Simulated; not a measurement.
Input and command of a calculation (plane waves; scalar-relativistic PAW potentials unless the input names others):

```yaml
crystal:
  lattice:
    - [0.0, 2.29296, 2.57958]
    - [2.29296, 0.0, 2.57958]
    - [2.29296, 2.29296, 0.0]
  atoms:
    - { symbol: B, position: [0.0, 0.0, 0.0] }
    - { symbol: As, position: [0.75, 0.75, 0.75] }
basis:
  ecutwfc: 420
kpoints:
  mp_grid: { grid: [10, 10, 10] }
hamiltonian:
  xc: lda
  hubbard: { sites: [{ species: As, l: p, u_eff: 40.0 }] }
scf:
  occupations: { method: gaussian, width: 0.05 }
  max_iter: 100
output:
  forces: true
  eigenvalues: true
  stress: true
```

```bash
dft run input.yaml --threads 1 --pin off --max-ram 2560MiB --backend cpu --events-out ev --progress --plain --runs-dir out
```

Abridged log:
```
Basis set: ecut = 420 eV, 541 PW (Γ)
Bands: 13, of which v1, the nominal top of the filled ones, is band 9 counted from 1 (8 counted from 0)
Symmetry: 8 space group operations
k-points: 102 of 1000 (time reversal used)
SCF iter   1: F=—  HF=-4893.979718 eV  |F-HF|=—  |Δ(HF+E_count)|=         —  Δρ=7.47e-2  dr2=1.91e0  ethr=3.10e-3  ⟨swp⟩=5.3  Hψ=7292  notcnv=0
SCF iter   2: F=—  HF=-4893.295827 eV  |F-HF|=—  |Δ(HF+E_count)|=   6.84e-1  Δρ=2.08e-2  dr2=9.37e-2  ethr=3.10e-3  ⟨swp⟩=2.7  Hψ=2933  notcnv=0
SCF iter   3: F=—  HF=-4893.310747 eV  |F-HF|=—  |Δ(HF+E_count)|=   1.49e-2  Δρ=1.08e-2  dr2=2.94e-2  ethr=5.20e-4  ⟨swp⟩=2.3  Hψ=2245  notcnv=0  defer=2
SCF iter   4: F=—  HF=-4893.493187 eV  |F-HF|=—  |Δ(HF+E_count)|=   1.82e-1  Δρ=1.84e-2  dr2=1.35e-1  ethr=1.63e-4  ⟨swp⟩=3.3  Hψ=3010  notcnv=0  recentre
SCF iter   5: F=—  HF=-4893.437526 eV  |F-HF|=—  |Δ(HF+E_count)|=   5.57e-2  Δρ=1.17e-2  dr2=4.27e-2  ethr=1.63e-4  ⟨swp⟩=2.0  Hψ=2953  notcnv=0
SCF iter   6: F=—  HF=-4893.611330 eV  |F-HF|=—  |Δ(HF+E_count)|=   1.74e-1  Δρ=2.12e-2  dr2=1.75e-1  ethr=1.63e-4  ⟨swp⟩=2.9  Hψ=2234  notcnv=0  defer=2  recentre
SCF iter   7: F=—  HF=-4893.474080 eV  |F-HF|=—  |Δ(HF+E_count)|=   1.37e-1  Δρ=4.27e-3  dr2=3.59e-3  ethr=1.63e-4  ⟨swp⟩=2.1  Hψ=2508  notcnv=0
SCF iter   8: F=—  HF=-4893.371111 eV  |F-HF|=—  |Δ(HF+E_count)|=   1.03e-1  Δρ=1.55e-2  dr2=9.39e-2  ethr=2.00e-5  ⟨swp⟩=3.5  Hψ=3708  notcnv=0  recentre
   ...
SCF iter  18: F=-4893.033231 eV  HF=-4893.033231 eV  |F-HF|=1.85e-8  |Δ(HF+E_count)|=   5.72e-7  Δρ=6.25e-6  dr2=1.33e-8  ethr=5.56e-10  ⟨swp⟩=9.4  Hψ=7543  notcnv=0
SCF 1 converged in 18 iterations: F = -4893.033231 eV  dr2 = 1.33e-8
Following the negative reading down, search 1: the free energy F (with its fill's electron-count term) along its direction. At the converged state itself: F - F(close) = -6.548e-11 eV
  point 1 (+, 4.0e-4 eV away): F - F(close) = -2.076e-4 eV
  point 2 (+, 1.6e-3 eV away): F - F(close) = -8.427e-4 eV
  point 3 (+, 6.4e-3 eV away): F - F(close) = -3.377e-3 eV
  point 4 (+, 2.6e-2 eV away): F - F(close) = -1.340e-2 eV
  point 5 (+, 1.0e-1 eV away): F - F(close) = -5.248e-2 eV
  point 6 (+, 4.1e-1 eV away): F - F(close) = -1.987e-1 eV
  point 7 (+, 1.6e0 eV away): F - F(close) = -6.829e-1 eV
  point 8 (+, 6.6e0 eV away): F - F(close) = -1.761e0 eV
  point 9 (+, 2.6e1 eV away): F - F(close) = -2.149e-1 eV
  point 10 (-, 4.1e-1 eV away): F - F(close) = -2.479e-1 eV
  point 11 (-, 1.6e0 eV away): F - F(close) = -1.030e0 eV
  point 12 (-, 6.6e0 eV away): F - F(close) = -3.173e0 eV
  point 13 (-, 2.6e1 eV away): F - F(close) = -5.097e0 eV
Initial density: handed on by an earlier stage of this run
Initial wavefunctions: those handed on with the density
SCF iter   1: F=—  HF=-4898.202755 eV  |F-HF|=—  |Δ(HF+E_count)|=         —  Δρ=1.11e-2  dr2=4.34e-2  ethr=2.44e-4  ⟨swp⟩=1.1  Hψ=7981  notcnv=0
SCF iter   2: F=—  HF=-4898.191054 eV  |F-HF|=—  |Δ(HF+E_count)|=   1.17e-2  Δρ=6.60e-3  dr2=1.60e-2  ethr=2.41e-4  ⟨swp⟩=2.7  Hψ=2753  notcnv=0
SCF iter   3: F=—  HF=-4898.187542 eV  |F-HF|=—  |Δ(HF+E_count)|=   3.51e-3  Δρ=2.95e-3  dr2=3.76e-3  ethr=8.88e-5  ⟨swp⟩=2.4  Hψ=1916  notcnv=0
SCF iter   4: F=—  HF=-4898.185986 eV  |F-HF|=—  |Δ(HF+E_count)|=   1.56e-3  Δρ=8.13e-4  dr2=1.30e-4  ethr=2.09e-5  ⟨swp⟩=3.5  Hψ=3091  notcnv=0  defer=1
SCF iter   5: F=—  HF=-4898.185991 eV  |F-HF|=—  |Δ(HF+E_count)|=   5.52e-6  Δρ=1.44e-4  dr2=7.31e-6  ethr=7.25e-7  ⟨swp⟩=2.9  Hψ=2440  notcnv=0  defer=1
SCF iter   6: F=—  HF=-4898.185993 eV  |F-HF|=—  |Δ(HF+E_count)|=   1.38e-6  Δρ=3.84e-5  dr2=5.07e-7  ethr=4.06e-8  ⟨swp⟩=2.0  Hψ=1780  notcnv=0  defer=1
SCF iter   7: F=-4898.185992 eV  HF=-4898.185992 eV  |F-HF|=1.00e-8  |Δ(HF+E_count)|=   1.67e-7  Δρ=9.37e-6  dr2=3.61e-8  ethr=5.56e-10  ⟨swp⟩=7.0  Hψ=6993  notcnv=0
SCF 2 converged in 7 iterations: F = -4898.185992 eV  dr2 = 3.61e-8
The result is that of the SCF that stage 1 started: 5.2 eV lower in free energy than the state whose close was followed first; 18 iterations were spent on what was left
SCF converged after 7 iterations
Free energy (F): -4898.185992 eV
Harris-Foulkes:  -4898.185992 eV  (|F-HF|=1.00e-8)
Internal energy: -4898.184096 eV  (E = F + TS)
E sigma→0 (E₀):  -4898.185044 eV
Entropy (-TS):   -0.001896 eV (-0.948 meV/atom)
Fermi energy:    10.039144 eV
--- Forces (eV/Å), atoms counted from 1 ---
  atom   1  B      0.00000000     0.00000000     0.00000000
  atom   2  As     0.00000000     0.00000000     0.00000000
--- Stress (GPa, compression-positive) ---
       61.824386       0.000000       0.000000
        0.000000      61.824386       0.000000
        0.000000       0.000000      59.844371
  P = ⅓ Tr σ = 61.1644 GPa (611.644 kbar)
Occupation matrices written to <dir>
```

Question: Find the fault.

Answer: The fault is an enormous or negative U (hamiltonian.hubbard: not typed → {"sites": [{"species": "As", "l": "p", "u_eff": 40.0}]}, the first being the value of the sound run). Setting it back cures it. The run converged all the same, with an energy at zero smearing 12.6 eV/atom above the reference's (the Hamiltonian itself differs), pressure 61.16 GPa, largest force 0.000 eV/Å, no gap on the mesh, so convergence alone doesn't show that an input is right. A reference run from the same start on usual settings converged with pressure -3.29 GPa, largest force 0.000 eV/Å, gap on the mesh 0.24 eV.

Time: 25 s on 1 thread of Arm Neoverse V2 (shared host), peak memory 0.33 GiB.